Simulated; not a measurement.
**Ga2S3: computed properties**

Theory: DFT r2SCAN, scalar-relativistic, plane waves, PAW.

Cutoff 500 eV; k points 10×10×10 on the computed 5-atom cell (Γ-centred); Gaussian smearing, width 0.02 eV; no spin polarisation.

The structure is relaxed at this level of theory with its symmetry kept. Whether it is the stable form of this composition wasn't checked.

```yaml
crystal:
  lattice:
    - [-1.83813, 5.56709, 2.67910]
    - [1.83813, -5.56709, 2.67910]
    - [1.83813, 5.56709, -2.67910]
  atoms:
    - { symbol: Ga, position: [0.16623, 0.00702, 0.15920] }
    - { symbol: Ga, position: [0.84782, 0.00702, 0.84080] }
    - { symbol: S, position: [0.90846, 0.24243, 0.66602] }
    - { symbol: S, position: [0.57641, 0.24243, 0.33398] }
    - { symbol: S, position: [0.25108, 0.25108, 0.00000] }
```

Task: Formation energy from the elements' standard states (uncorrected)?

Result: -0.810 eV/atom.

Task: Generalised Kohn–Sham band gap?

Result: 1.95 eV, indirect from X to Γ.

Task: Löwdin character of the top 1 eV of the valence band?

Result: S 3p 95 %.

Task: Löwdin character of the lowest 1 eV of the conduction band?

Result: Ga 4s 34 %, S 3p 29 %, Ga 4p 18 %, S 3s 10 %, unprojected 9 %.

Task: Electron masses at the edge by Cartesian direction of the standard setting (m_e; degenerate bands sorted by energy; no spin-orbit coupling)?

Result: x: 0.20; y: 0.35; z: 0.26.

Task: Hole masses at the edge by Cartesian direction of the standard setting (m_e; degenerate bands sorted by energy; no spin-orbit coupling)?

Result: x: 0.45; y: 3.5; z: 3.5.

Task: Bulk modulus?

Result: 36 GPa.

Task: Its pressure derivative?

Result: 6.0.

Task: Bader charges (e)?

Result: Ga (2 in the cell) 1.31, S (2 in the cell) -0.89, S (1 in the cell) -0.85.

Run times: 10 of the runs behind this (inputs of 4 to 32 atoms) took 35 s to 4.2 min of wall time each (median 2.6 min), on 1 to 10 threads of Intel Xeon Platinum 8259CL (Skylake/Cascade Lake), where recorded. For example: r2SCAN cell relaxation, 2.6 min on one thread; r2SCAN single point, 2.6 min on one thread; r2SCAN fixed-volume relaxation (4 runs), 2.9 to 4.2 min each on one thread. The times give a sense of scale, and aren't a controlled comparison. Some hosts were shared, and the program was a development build.
